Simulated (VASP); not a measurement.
# YbAs (Fm-3m) in VASP: notebook

One crystal, YbAs, is run at these levels: PBE; tasks: single point.

All numbers are computed with VASP 6.6.1; they aren't measurements. Logs are shortened: lines on timing, memory, paths and dates and some standing lists are left out, and cuts for length are marked.

### 1 The crystal as given

Symmetry: Fm-3m, No. 225, cubic system. The conventional cell has a = 5.650 Å, b = 5.650 Å, c = 5.650 Å, α = 90.00°, β = 90.00°, γ = 90.00°. Yb (site symmetry m-3m) has 6 As at 2.83 Å as nearest neighbours. As (site symmetry m-3m) has 6 Yb at 2.83 Å as nearest neighbours.

### 2 Single point, PBE

File INCAR:

```
SYSTEM = YbAs
ALGO = Fast
EDIFF = 1E-6
ENCUT = 520
GGA = PE
ISIF = 2
ISMEAR = 0
LASPH = .TRUE.
LCHARG = .FALSE.
LREAL = .FALSE.
LWAVE = .FALSE.
NBANDS = 22
NELM = 80
PREC = Accurate
SIGMA = 0.1
```

File KPOINTS:

```
k-points
0
G
  7 7 7
  0 0 0
```

File POSCAR:

```
YbAs
1.0
    0.0000000000      2.8250576916      2.8250576916
    2.8250576916      0.0000000000      2.8250576916
    2.8250576916      2.8250576916      0.0000000000
Yb As
1 1
Direct
    0.0000000000      0.0000000000      0.0000000000
    0.5000000000      0.5000000000      0.5000000000
```

Potentials or basis: VASP PAW PBE potentials, release 64 (Yb, As).

Command:

```sh
$ cat potpaw_PBE.64/Yb/POTCAR potpaw_PBE.64/As/POTCAR > POTCAR
$ mpirun -np 1 vasp_std > vasp.out
```

OUTCAR:

```text
SYSTEM = YbAs
   EDIFF = 1E-6
   ENCUT = 520
   GGA = PE
   ISIF = 2
   ISMEAR = 0
   LASPH = .TRUE.
   LREAL = .FALSE.
   NELM = 80
   PREC = Accurate

 ion  position               nearest neighbor table
   1  0.000  0.000  0.000-   2 2.83   2 2.83   2 2.83   2 2.83   2 2.83   2 2.83
   2  0.500  0.500  0.500-   1 2.83   1 2.83   1 2.83   1 2.83   1 2.83   1 2.83

  LATTYP: Found a face centered cubic cell.
 ALAT       =     5.6501153832

  Lattice vectors:

 A1 = (   0.0000000000,   2.8250576916,   2.8250576916)
 A2 = (   2.8250576916,   0.0000000000,   2.8250576916)
 A3 = (   2.8250576916,   2.8250576916,   0.0000000000)

Analysis of symmetry for initial positions (statically):
=====================================================================
 Subroutine PRICEL returns:
 Original cell was already a primitive cell.

 Routine SETGRP: Setting up the symmetry group for a
 face centered cubic supercell.

 Subroutine GETGRP returns: Found 48 space group operations
 (whereof 48 operations were pure point group operations)
 out of a pool of 48 trial point group operations.

The static configuration has the point symmetry O_h .

Analysis of symmetry for dynamics (positions and initial velocities):
=====================================================================
 Subroutine PRICEL returns:
 Original cell was already a primitive cell.

 Routine SETGRP: Setting up the symmetry group for a
 face centered cubic supercell.

 Subroutine GETGRP returns: Found 48 space group operations
 (whereof 48 operations were pure point group operations)
 out of a pool of 48 trial point group operations.

The dynamic configuration has the point symmetry O_h .

 Subroutine INISYM returns: Found 48 space group operations
 (whereof 48 operations are pure point group operations),
 and found     1 'primitive' translations

----------------------------------------------------------------------------------------

                                     Primitive cell

  volume of cell :      45.0933

  direct lattice vectors                    reciprocal lattice vectors
     0.000000000  2.825057692  2.825057692    -0.176987536  0.176987536  0.176987536
     2.825057692  0.000000000  2.825057692     0.176987536 -0.176987536  0.176987536
     2.825057692  2.825057692  0.000000000     0.176987536  0.176987536 -0.176987536

  length of vectors
     3.995234902  3.995234902  3.995234902     0.306551405  0.306551405  0.306551405

  position of ions in fractional coordinates (direct lattice)
     0.000000000  0.000000000  0.000000000
     0.500000000  0.500000000  0.500000000

  ion indices of the primitive-cell ions
   primitive index   ion index
                 1           1
                 2           2

----------------------------------------------------------------------------------------

 KPOINTS: k-points

Automatic generation of k-mesh.
 Grid dimensions read from file:
 generate k-points for:    7    7    7

 Generating k-lattice:

  Cartesian coordinates                     Fractional coordinates (reciprocal lattice)
    -0.025283934  0.025283934  0.025283934     0.142857143  0.000000000  0.000000000
     0.025283934 -0.025283934  0.025283934     0.000000000  0.142857143  0.000000000
     0.025283934  0.025283934 -0.025283934     0.000000000  0.000000000  0.142857143

  Length of vectors
     0.043793058  0.043793058  0.043793058

  Shift w.r.t. Gamma in fractional coordinates (k-lattice)
     0.000000000  0.000000000  0.000000000

 Subroutine IBZKPT returns following result:
 ===========================================

 Found     20 irreducible k-points:

 Following reciprocal coordinates:
            Coordinates               Weight
  0.000000  0.000000  0.000000      1.000000
  0.142857  0.000000  0.000000      8.000000
  0.285714  0.000000  0.000000      8.000000
  0.428571  0.000000  0.000000      8.000000
  0.142857  0.142857  0.000000      6.000000
  0.285714  0.142857  0.000000     24.000000
[... 12 lines left out ...]
 -0.428571  0.428571  0.142857     24.000000
 -0.285714  0.428571  0.142857     24.000000
   k-points           NKPTS =     20   k-points in BZ     NKDIM =     20   number of bands    NBANDS=     22
   number of dos      NEDOS =    301   number of ions     NIONS =      2
   total plane-waves  NPLWV =  27000
   dimension x,y,z NGX =    30 NGY =   30 NGZ =   30
   dimension x,y,z NGXF=    60 NGYF=   60 NGZF=   60
   ions per type =               1   1
   NGX,Y,Z   is equivalent  to a cutoff of  12.48, 12.48, 12.48 a.u.
   NGXF,Y,Z  is equivalent  to a cutoff of  24.97, 24.97, 24.97 a.u.
 SYSTEM =  YbAs
   PREC   = accura    normal or accurate (medium, high low for compatibility)
   ISTART =      0    job   : 0-new  1-cont  2-samecut
   ICHARG =      2    charge: 1-file 2-atom 10-const
   ISPIN  =      1    spin polarized calculation?
   LNONCOLLINEAR =      F non collinear calculations
   LSORBIT =      F    spin-orbit coupling
   LASPH  =      T    aspherical Exc in radial PAW
   ENCUT  =  520.0 eV  38.22 Ry    6.18 a.u.   7.43  7.43  7.43*2*pi/ulx,y,z
   NELM   =     80;   NELMIN=  2; NELMDL= -5     # of ELM steps
   EDIFF  = 0.1E-05   stopping-criterion for ELM
   LREAL  =      F    real-space projection
   EDIFFG = 0.1E-04   stopping-criterion for IOM
   NSW    =      0    number of steps for IOM
   IBRION =     -1    ionic relax: 0-MD 1-quasi-New 2-CG
   NFREE  =      0    steps in history (QN), initial steepest desc. (CG)
   ISIF   =      2    stress and relaxation
   ISYM   =      2    0-nonsym 1-usesym 2-fastsym
   POTIM  = 0.5000    time-step for ionic-motion
   TEBEG  =    0.0;   TEEND  =   0.0 temperature during run
   PSTRESS=    0.0 pullay stress
   NELECT =      29.0000    total number of electrons
   NUPDOWN=      -1.0000    fix difference up-down
   EMIN   =  10.00;   EMAX   =-10.00  energy-range for DOS
   EFERMI =   0.00;   METHOD = LEGACY
   ISMEAR =     0;   SIGMA  =   0.10  broadening in eV -4-tet -1-fermi 0-gaus
   EFERMI_NEDOS =   21; number of points for ismear=-14 and -15
   IALGO  =     68    algorithm
   IMIX   =      4    mixing-type and parameters
     AMIX     =   0.40;   BMIX     =  1.00
     AMIX_MAG =   1.60;   BMIX_MAG =  1.00
  volume/ion in A,a.u.               =      22.55       152.15
  Fermi-wavevector in a.u.,A,eV,Ry     =   1.413091  2.670355 27.168475  1.996827
  Thomas-Fermi vector in A             =   2.534772
   LORBIT       =      0    0 simple, 1 ext, 2 COOP (PROOUT), +10 PAW based schemes
   GGA     = PE    functional components
   LHFCALC =     F    Hartree Fock is set to
   AEXX    =    0.0000 exact exchange contribution
   IVDW    =     0    specifies the selected vdW correction
   LEPSILON=     F    determine dielectric tensor
   LRPA    =     F    only Hartree local field effects (RPA)
 non-spin polarized calculation
 RMM-DIIS sequential band-by-band and
 Gauss-broadening in eV      SIGMA  =   0.10
  energy-cutoff  :      520.00
  volume of cell :       45.09
 maximum number of plane-waves:      1243
 NGX is ok and might be reduce to    30
   NGX = 15   NGY = 15   NGZ = 15

 number of electron      29.0000003 magnetization

 Free energy of the ion-electron system (eV)
  ---------------------------------------------------
  ext. energy  EPLUGINS =         0.00000000
  ---------------------------------------------------
  free energy    TOTEN  =       -10.46100314 eV

  energy without entropy =      -10.45035281  energy(sigma->0) =      -10.45567797

 E-fermi :   3.0239     XC(G=0): -10.7322

 val. band max:        2.9284862217   @ k =   0.2857   0.0000   0.0000
 cond. band min:       3.0276803025   @ k =   0.1429   0.1429   0.0000
 fundamental gap:      0.0991940807
 Fermi energy:         3.0238961763

 k-point     1 :       0.0000    0.0000    0.0000
  band No.  band energies     occupation
      1     -47.9972      2.00000
      2     -20.1587      2.00000
      3     -20.1587      2.00000
      4     -20.1587      2.00000
      5      -7.9009      2.00000
      6       2.2939      2.00000
[... 14 lines left out ...]
     21       7.5569      0.00000
     22      11.9882      0.00000

 k-point     2 :       0.1429    0.0000    0.0000
  band No.  band energies     occupation
      1     -47.9960      2.00000
      2     -20.2014      2.00000
      3     -20.1617      2.00000
      4     -20.1617      2.00000
      5      -7.6389      2.00000
      6       1.9357      2.00000
[... 14 lines left out ...]
     21       9.0476      0.00000
     22      12.9256      0.00000

 k-point     3 :       0.2857    0.0000    0.0000
  band No.  band energies     occupation
      1     -47.9934      2.00000
      2     -20.2949      2.00000
      3     -20.1685      2.00000
      4     -20.1685      2.00000
      5      -6.9640      2.00000
      6       0.3684      2.00000
[... 14 lines left out ...]
     21      10.7972      0.00000
     22      13.6052      0.00000

 k-point     4 :       0.4286    0.0000    0.0000
  band No.  band energies     occupation
      1     -47.9914      2.00000
      2     -20.3677      2.00000
      3     -20.1739      2.00000
      4     -20.1739      2.00000
      5      -6.2704      2.00000
      6      -0.9596      2.00000
[... 14 lines left out ...]
     21      11.6947      0.00000
     22      13.5576      0.00000

 k-point     5 :       0.1429    0.1429    0.0000
  band No.  band energies     occupation
      1     -47.9956      2.00000
      2     -20.1967      2.00000
      3     -20.1718      2.00000
      4     -20.1718      2.00000
      5      -7.5718      2.00000
      6       1.7135      2.00000
[... 14 lines left out ...]
     21      10.5546      0.00000
     22      13.2043      0.00000

 k-point     6 :       0.2857    0.1429    0.0000
  band No.  band energies     occupation
      1     -47.9935      2.00000
      2     -20.2649      2.00000
      3     -20.1830      2.00000
      4     -20.1783      2.00000
      5      -7.0922      2.00000
      6       0.7011      2.00000
[... 14 lines left out ...]
     21      12.1677      0.00000
     22      14.3578      0.00000

 k-point     7 :       0.4286    0.1429    0.0000
  band No.  band energies     occupation
      1     -47.9913      2.00000
      2     -20.3382      2.00000
      3     -20.1908      2.00000
      4     -20.1869      2.00000
      5      -6.4648      2.00000
      6      -0.4090      2.00000
[... 224 lines left out ...]
      6       0.7212      2.00000
[... 14 lines left out ...]
     21      11.0501      0.00000
     22      14.3702      0.00000

 k-point    17 :       0.4286    0.2857    0.1429
  band No.  band energies     occupation
      1     -47.9915      2.00000
      2     -20.2991      2.00000
      3     -20.2185      2.00000
      4     -20.1842      2.00000
      5      -6.6922      2.00000
      6       0.1415      2.00000
[... 14 lines left out ...]
     21      11.7055      0.00000
     22      13.8597      0.00000

 k-point    18 :      -0.4286    0.2857    0.1429
  band No.  band energies     occupation
      1     -47.9900      2.00000
      2     -20.3268      2.00000
      3     -20.2384      2.00000
      4     -20.1967      2.00000
      5      -6.3388      2.00000
      6      -0.1939      2.00000
[... 14 lines left out ...]
     21      11.7163      0.00000
     22      13.8589      0.00000

 k-point    19 :      -0.4286    0.4286    0.1429
  band No.  band energies     occupation
      1     -47.9892      2.00000
      2     -20.3144      2.00000
      3     -20.2447      2.00000
      4     -20.2243      2.00000
      5      -6.4898      2.00000
      6       0.5241      2.00000
[... 14 lines left out ...]
     21      11.0559      0.00000
     22      14.2045      0.00000

 k-point    20 :      -0.2857    0.4286    0.1429
  band No.  band energies     occupation
      1     -47.9891      2.00000
      2     -20.2883      2.00000
      3     -20.2846      2.00000
      4     -20.2192      2.00000
      5      -6.3577      2.00000
      6       0.5692      2.00000
[... 14 lines left out ...]
     21      12.5966      0.00000
     22      14.1579      0.00000

------------------------ aborting loop because EDIFF is reached ----------------------------------------

  FORCE on cell =-STRESS in cart. coord.  units (eV):
  Direction    XX          YY          ZZ          XY          YZ          ZX
  --------------------------------------------------------------------------------------
  -------------------------------------------------------------------------------------
  Total        1.7762489      1.7762489      1.7762489      0.0000000      0.0000000      0.0000000
  in kB       63.1106214     63.1106214     63.1106214      0.0000000      0.0000000      0.0000000
  external PRESSURE =      63.1106214 kB  Pullay stress =       0.0000000 kB

 VOLUME and BASIS-vectors are now :
 -----------------------------------------------------------------------------
  energy-cutoff  :      520.00
  volume of cell :       45.09
      direct lattice vectors                 reciprocal lattice vectors
     0.000000000  2.825057692  2.825057692    -0.176987536  0.176987536  0.176987536
     2.825057692  0.000000000  2.825057692     0.176987536 -0.176987536  0.176987536
     2.825057692  2.825057692  0.000000000     0.176987536  0.176987536 -0.176987536

 POSITION                                       TOTAL-FORCE (eV/Angst)
 -----------------------------------------------------------------------------------
      0.00000      0.00000      0.00000         0.000000      0.000000     -0.000000
      2.82506      2.82506      2.82506        -0.000000     -0.000000      0.000000
 -----------------------------------------------------------------------------------
    total drift:                               -0.000000      0.000000      0.000000

  FREE ENERGIE OF THE ION-ELECTRON SYSTEM (eV)
  ---------------------------------------------------
  free  energy   TOTEN  =       -10.4610031362 eV

  energy  without entropy=      -10.4503528115  energy(sigma->0) =      -10.45567797
```

Wall time 80 s (1 thread of Intel Xeon Platinum 8259CL at 2.50GHz (Skylake/Cascade Lake), shared host); peak memory 0.19 GiB.

What came out:

| Quantity | Value |
| --- | --- |
| Free energy | -10.4610 eV |
| Pressure | 6.3 GPa |
| Band gap on the k mesh | none (metal or under the smearing width) |

Levels at points of the mesh, in eV from the Fermi level:
```
           k point  band 12  band 13  band 14  band 15  band 16  band 17  band 18  band 19
(0.00, 0.00, 0.00)    -0.31     1.62     1.62     1.62     2.84     2.84     2.84     3.90
```

Caveat: without U or exact exchange the f levels are misplaced, which can shift volumes. The run has no spin-orbit coupling, so splittings on Yb are missing.

(Continued in part 2 of 2.)
